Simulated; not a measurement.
## TlBr, one cell by several methods

```
Tl Br
1.0
     0.00000    3.34204    3.34204
     3.34204    0.00000    3.34204
     3.34204    3.34204    0.00000
Tl Br
1 1
Cartesian
  0.0000 0.0000 0.0000
  3.3420 3.3420 3.3420
```

Atom numbers follow the list: Tl1, Br2.

The cell is the one relaxed in the Materials Project (mp-568560), not relaxed further here; entries there can be hypothetical.

No spin–orbit coupling, which matters for the heavy atoms here.

Methods: DFT, r2SCAN, PAW with the program's default frozen-core files, scalar-relativistic; DFT, r2SCAN, all-electron PAW with datasets made for the crystal, scalar-relativistic; DFT, r2SCAN, all-electron LAPW, scalar-relativistic.

For PAW: a Γ-centred 6×6×6 k mesh, Fermi–Dirac smearing of 0.02 eV, cutoff 500 eV, no spin polarisation; the PAW files were made with PBE, and the program remakes their frozen cores for this functional. The crystal-made all-electron datasets (AE datasets) take a cutoff of 240 eV at this cell. LAPW targets a basis error of 1 meV/atom. The runs share mesh, smearing and spin set-up. Plane-wave (PAW) pressures include the program's estimate of the Pulay term.

Stress and pressure are positive in compression.

Levels count from the top of the valence band.

| quantity | PAW | AE datasets | LAPW |
| --- | --- | --- | --- |
| pressure (GPa) | 0.00 | 0.00 | 0.00 |
| band gap (eV) | 2.508 | 2.510 | 2.510 |
| highest filled level at Γ (eV) | -1.700 | -1.700 | -1.700 |
| lowest empty level at Γ (eV) | 6.654 | 6.656 | 6.656 |
| highest filled level at L (eV) | 0.000 | 0.000 | 0.000 |
| lowest empty level at L (eV) | 2.508 | 2.510 | 2.510 |

PAW's pressure differs from the LAPW value by about 0.01 GPa or less. Datasets made for the crystal and LAPW share parts of one code, so their agreement isn't an independent check.

Timing: 3 timed runs behind this (inputs of 2 atoms) needed 16 to 20 s of wall time each, on one thread (processor not recorded). The program was a development build.
